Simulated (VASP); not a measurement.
# Eu2O3 (P-3m1) in VASP: a series of runs

One crystal, Eu2O3, is run at these levels: PBEsol+D4, PBEsol+rVV10, RPBE+D3; tasks: relaxation of cell and atoms.

Everything below comes from runs of VASP 6.6.1. Logs are shortened: lines on timing, memory, paths and dates and some standing lists are left out, and cuts for length are marked.

### 1 The structure

Symmetry: P-3m1, No. 164, trigonal system. The conventional cell has a = 3.788 Å, b = 3.788 Å, c = 5.821 Å, α = 90.00°, β = 90.00°, γ = 120.00°. Around Eu (site symmetry 3m) lie 7 O at 2.27 to 2.60 Å. O (site symmetry 3m) is surrounded by 4 Eu at 2.27 to 2.38 Å. O (site symmetry -3m) is surrounded by 6 Eu at 2.60 Å and 6 O at 2.98 Å.

Measurements of this composition are mostly on another form, of space group No. 206.

### 2 Relaxation of cell and atoms, PBEsol+D4, collinear spin, ferromagnetic start

File INCAR:

```
ALGO = Normal
EDIFF = 1E-6
EDIFFG = -0.01
ENCUT = 600
GGA = PS
IBRION = 2
ISIF = 3
ISMEAR = -1
ISPIN = 2
IVDW = 13
LASPH = True
LCHARG = False
LMAXMIX = 6
LORBIT = 11
LREAL = False
LWAVE = False
MAGMOM = 7 7 0 0 0
NELM = 150
NSW = 40
PREC = Accurate
SIGMA = 0.05
```

File KPOINTS:

```
k-points
0
Gamma
  6 6 4
```

File POSCAR:

```
Eu2O3
1.0
    3.7882997899      0.0000000000      0.0000000000
   -1.8941498949      3.2807638552      0.0000000000
    0.0000000000      0.0000000000      5.8208371100
Eu O
2 3
Direct
    0.3333333333      0.6666666667      0.2424440900
    0.6666666667      0.3333333333      0.7575559100
    0.3333333333      0.6666666667      0.6511035700
    0.6666666667      0.3333333333      0.3488964300
    0.0000000000      0.0000000000      0.0000000000
```

Potentials or basis: VASP PAW PBE potentials, release 64 (Eu, O).

Started as:

```sh
$ cat potpaw_PBE.64/Eu/POTCAR potpaw_PBE.64/O/POTCAR > POTCAR
$ mpirun -np 1 vasp_std > vasp.out
```

OUTCAR:

```text
EDIFF = 1E-6
   EDIFFG = -0.01
   ENCUT = 600
   GGA = PS
   IBRION = 2
   ISIF = 3
   ISMEAR = -1
   ISPIN = 2
   IVDW = 13
   LASPH = True
   LORBIT = 11
   LREAL = False
   NELM = 150
   NSW = 40
   PREC = Accurate

 ion  position               nearest neighbor table
   1  0.333  0.667  0.242-   4 2.27   4 2.27   4 2.27   3 2.38   5 2.60   5 2.60   5 2.60
   2  0.667  0.333  0.758-   3 2.27   3 2.27   3 2.27   4 2.38   5 2.60   5 2.60   5 2.60
   3  0.333  0.667  0.651-   2 2.27   2 2.27   2 2.27   1 2.38
   4  0.667  0.333  0.349-   1 2.27   1 2.27   1 2.27   2 2.38
   5  0.000  0.000  0.000-   1 2.60   2 2.60   1 2.60   2 2.60   2 2.60   1 2.60

  LATTYP: Found a hexagonal cell.
 ALAT       =     3.7882997899
 C/A-ratio  =     1.5365302201

  Lattice vectors:

 A1 = (   3.7882997899,   0.0000000000,   0.0000000000)
 A2 = (  -1.8941498949,   3.2807638552,   0.0000000000)
 A3 = (   0.0000000000,   0.0000000000,   5.8208371100)

Analysis of symmetry for initial positions (statically):
=====================================================================
 Subroutine PRICEL returns:
 Original cell was already a primitive cell.

 Routine SETGRP: Setting up the symmetry group for a
 hexagonal supercell.

 Subroutine GETGRP returns: Found 12 space group operations
 (whereof 12 operations were pure point group operations)
 out of a pool of 24 trial point group operations.

The static configuration has the point symmetry D_3d.

Analysis of symmetry for dynamics (positions and initial velocities):
=====================================================================
 Subroutine PRICEL returns:
 Original cell was already a primitive cell.

 Routine SETGRP: Setting up the symmetry group for a
 hexagonal supercell.

 Subroutine GETGRP returns: Found 12 space group operations
 (whereof 12 operations were pure point group operations)
 out of a pool of 24 trial point group operations.

The dynamic configuration has the point symmetry D_3d.

Analysis of structural, dynamic, and magnetic symmetry:
=====================================================================
 Subroutine PRICEL returns:
 Original cell was already a primitive cell.

 Routine SETGRP: Setting up the symmetry group for a
 hexagonal supercell.

 Subroutine GETGRP returns: Found 12 space group operations
 (whereof 12 operations were pure point group operations)
 out of a pool of 24 trial point group operations.

The overall configuration has the point symmetry D_3d.

 Subroutine INISYM returns: Found 12 space group operations
 (whereof 12 operations are pure point group operations),
 and found     1 'primitive' translations

----------------------------------------------------------------------------------------

                                     Primitive cell

  volume of cell :      72.3444

  direct lattice vectors                    reciprocal lattice vectors
     3.788299790  0.000000000  0.000000000     0.263970661  0.152403532  0.000000000
    -1.894149895  3.280763855  0.000000000     0.000000000  0.304807064  0.000000000
     0.000000000  0.000000000  5.820837110     0.000000000  0.000000000  0.171796596

  length of vectors
     3.788299790  3.788299790  5.820837110     0.304807064  0.304807064  0.171796596

  position of ions in fractional coordinates (direct lattice)
     0.333333333  0.666666667  0.242444090
     0.666666667  0.333333333  0.757555910
     0.333333333  0.666666667  0.651103570
     0.666666667  0.333333333  0.348896430
     0.000000000  0.000000000  0.000000000

  ion indices of the primitive-cell ions
   primitive index   ion index
                 1           1
                 2           2
                 3           3
                 4           4
                 5           5

----------------------------------------------------------------------------------------

 KPOINTS: k-points

Automatic generation of k-mesh.
 Grid dimensions read from file:
 generate k-points for:    6    6    4

 Generating k-lattice:

[... 45 lines left out ...]
 maximum number of plane-waves:      2436
   NGX = 15   NGY = 15   NGZ = 23

--------------------------------------- Ionic step        1  -------------------------------------------

 number of electron      52.0000015 magnetization      11.9999533

 Free energy of the ion-electron system (eV)
  ---------------------------------------------------
  ext. energy  EPLUGINS =         0.00000000
  ---------------------------------------------------
  free energy    TOTEN  =       -53.97587885 eV

  energy without entropy =      -53.90434235  energy(sigma->0) =      -53.94011060

------------------------ aborting loop because EDIFF is reached ----------------------------------------

  DFT-D4 for vdW energy calculation

  Edisp (eV):   -0.67100

  FORCE on cell =-STRESS in cart. coord.  units (eV):
  Direction    XX          YY          ZZ          XY          YZ          ZX
  --------------------------------------------------------------------------------------
  -------------------------------------------------------------------------------------
  Total      -3.00121    -3.00121    -2.25415    -0.00000    -0.00000    -0.00000
  in kB     -66.46649   -66.46649   -49.92154    -0.00000    -0.00000    -0.00000
  external pressure =      -60.95 kB  Pullay stress =        0.00 kB
[... 106 lines left out ...]
  FREE ENERGIE OF THE ION-ELECTRON SYSTEM (eV)
  ---------------------------------------------------
  free  energy   TOTEN  =       -54.7104315539 eV

  energy  without entropy=      -54.6400180325  energy(sigma->0) =      -54.67522479

[... ionic steps 4 to 8 ...]

--------------------------------------- Ionic step        9  -------------------------------------------

 number of electron      52.0000011 magnetization      12.0000007

------------------------ aborting loop because EDIFF is reached ----------------------------------------

  DFT-D4 for vdW energy calculation

  Edisp (eV):   -0.70372
[... 75 lines left out ...]
  energy  without entropy=      -54.6423381483  energy(sigma->0) =      -54.67736935

--------------------------------------- Ionic step       11  -------------------------------------------

 number of electron      52.0000010 magnetization      12.0000007

 Free energy of the ion-electron system (eV)
  ---------------------------------------------------
  ext. energy  EPLUGINS =         0.00000000
  ---------------------------------------------------
  free energy    TOTEN  =       -54.00850674 eV

  energy without entropy =      -53.93829761  energy(sigma->0) =      -53.97340218

 E-fermi :   3.0559     XC(G=0): -11.6391

 val. band max:        3.0525838684   @ k =   0.5000   0.0000   0.2500
 cond. band min:       3.0608628194   @ k =   0.0000   0.1667   0.2500
 fundamental gap:      0.0082789510
 Fermi energy:         3.0558629669

 spin component 1

 k-point     1 :       0.0000    0.0000    0.0000
  band No.  band energies     occupation
      1     -37.4531      1.00000
      2     -37.3381      1.00000
      3     -17.4231      1.00000
      4     -15.8423      1.00000
      5     -15.8423      1.00000
      6     -15.6753      1.00000
[... 973 lines left out ...]
     37       9.1775      0.00000
     38       9.1775      0.00000
 Fermi energy:         3.0558629669

 spin component 2

 k-point     1 :       0.0000    0.0000    0.0000
  band No.  band energies     occupation
      1     -34.7339      1.00000
      2     -34.5836      1.00000
      3     -16.3338      1.00000
      4     -14.1564      1.00000
      5     -13.9476      1.00000
      6     -13.8897      1.00000
[... 1009 lines left out ...]
  FREE ENERGIE OF THE ION-ELECTRON SYSTEM (eV)
  ---------------------------------------------------
  free  energy   TOTEN  =       -54.7124913923 eV

  energy  without entropy=      -54.6422822666  energy(sigma->0) =      -54.67738683

 reached required accuracy - stopping structural energy minimisation

 total charge

# of ion       s       p       d       f       tot
--------------------------------------------------
    1        2.044   5.740   0.597   6.264  14.646
    2        2.044   5.740   0.597   6.264  14.646
    3        1.563   3.463   0.000   0.000   5.026
    4        1.563   3.463   0.000   0.000   5.026
    5        1.551   3.373   0.000   0.000   4.925
--------------------------------------------------
tot          8.765  21.781   1.194  12.528  44.268

 magnetization (x)

# of ion       s       p       d       f       tot
--------------------------------------------------
    1       -0.007  -0.092   0.076   6.064   6.041
    2       -0.007  -0.092   0.076   6.064   6.041
    3       -0.005  -0.127   0.000   0.000  -0.132
    4       -0.005  -0.127   0.000   0.000  -0.132
    5       -0.004  -0.171   0.000   0.000  -0.175
--------------------------------------------------
tot         -0.028  -0.608   0.152  12.129  11.644
```

It took 19 min on 1 thread of Intel Xeon 6975P-C (Granite Rapids), shared host; peak memory 0.35 GiB.

Results:

| Quantity | Value |
| --- | --- |
| Free energy | -54.7125 eV |
| Relaxed volume | 13.83 Å³/atom |
| Relaxed cell | a = 3.727 Å, b = 3.727 Å, c = 5.749 Å, α = 90.00°, β = 90.00°, γ = 120.00° |
| Space group after relaxing (to 0.05 Å) | P-3m1 (No. 164) |
| Energy gained by relaxing | 13.1 meV/atom |
| Ionic steps | 11 |
| Pressure after relaxing | 0.0 GPa |
| Largest force after relaxing | 0.006 eV/Å |
| Band gap on the k mesh | none (metal or under the smearing width) |
| Net moment | 12.00 μB per cell |
| Site moments | Eu +6.04; O -0.13, -0.17 μB |
| Valence electrons inside the program's atomic spheres | Eu 14.65; O 5.03, 4.92 |
| Dispersion energy per atom | -0.141 eV |

Forces on the atoms (eV/Å):
```
Eu   0.000  0.000  0.003
Eu   0.000  0.000 -0.003
O    0.000  0.000 -0.006
O    0.000  0.000  0.006
O    0.000  0.000  0.000
```

Stress tensor (GPa, compression positive):
```
-0.05  0.00  0.00
 0.00 -0.05  0.00
 0.00  0.00  0.03
```

Step by step:
```tsv
step	energy change (eV)	largest force (eV/Å)	pressure (GPa)	volume (Å³)
1	0.0000	0.2516	-6.10	72.34
2	-0.0122	0.4978	6.22	66.73
3	-0.0635	0.1231	-0.12	69.30
4	-0.0635	0.1303	0.03	69.24
5	-0.0653	0.0523	0.12	69.09
6	-0.0654	0.0305	0.06	69.05
7	-0.0654	0.0228	0.14	69.04
8	-0.0654	0.0255	0.16	69.04
9	-0.0655	0.0251	-0.12	69.17
10	-0.0655	0.0243	-0.10	69.15
11	-0.0656	0.0057	-0.02	69.15
```

Final structure:
```
Eu O
1.0
     3.72668    0.00000    0.00000
    -1.86334    3.22740    0.00000
     0.00000    0.00000    5.74904
Eu O
2 3
Direct
  0.33333 0.66667 0.24264
  0.66667 0.33333 0.75736
  0.33333 0.66667 0.64918
  0.66667 0.33333 0.35082
  0.00000 0.00000 0.00000
```

Levels at points of the mesh, in eV from the Fermi level:
Spin up:
| k point | band 30 | band 31 | band 32 | band 33 | band 34 | band 35 |
| --- | --- | --- | --- | --- | --- | --- |
| (0.00, 0.00, 0.00) | -0.26 | -0.04 | 0.22 | 0.22 | 0.27 | 3.86 |
| (0.50, 0.00, 0.00) | -0.23 | -0.12 | -0.02 | 0.06 | 0.28 | 3.59 |
| (0.00, 0.00, 0.50) | -0.33 | -0.13 | 0.17 | 0.20 | 0.20 | 4.79 |
| (0.50, 0.00, 0.50) | -0.34 | -0.12 | -0.09 | -0.01 | 0.15 | 4.78 |
Spin down:
| k point | band 16 | band 17 | band 18 | band 19 | band 20 | band 21 | band 22 | band 23 | band 24 | band 25 |
| --- | --- | --- | --- | --- | --- | --- | --- | --- | --- | --- |
| (0.00, 0.00, 0.00) | -3.46 | -3.35 | -1.70 | -1.70 | -1.32 | 3.38 | 3.77 | 3.77 | 3.91 | 4.04 |
| (0.50, 0.00, 0.00) | -2.44 | -2.05 | -1.93 | -1.83 | -1.61 | 3.22 | 3.64 | 3.89 | 3.93 | 3.94 |
| (0.00, 0.00, 0.50) | -3.09 | -2.37 | -2.29 | -1.69 | -1.69 | 3.65 | 3.70 | 3.78 | 3.78 | 4.04 |
| (0.50, 0.00, 0.50) | -2.61 | -2.40 | -2.12 | -1.70 | -1.36 | 3.49 | 3.58 | 3.84 | 3.93 | 3.99 |

Caveat: the PAW data sets were made with another functional, which shifts forces and pressure a little; spin-orbit coupling is left out, which moves the levels of the heavy elements; without U or exact exchange the f levels are misplaced, which can close gaps and shift moments and volumes; pairwise dispersion overbinds metals, which lowers pressure and volume. With open d or f shells a metallic result of PBEsol can be an artefact of self-interaction; +U or a hybrid may open a gap.

[end of part 1 of 2]
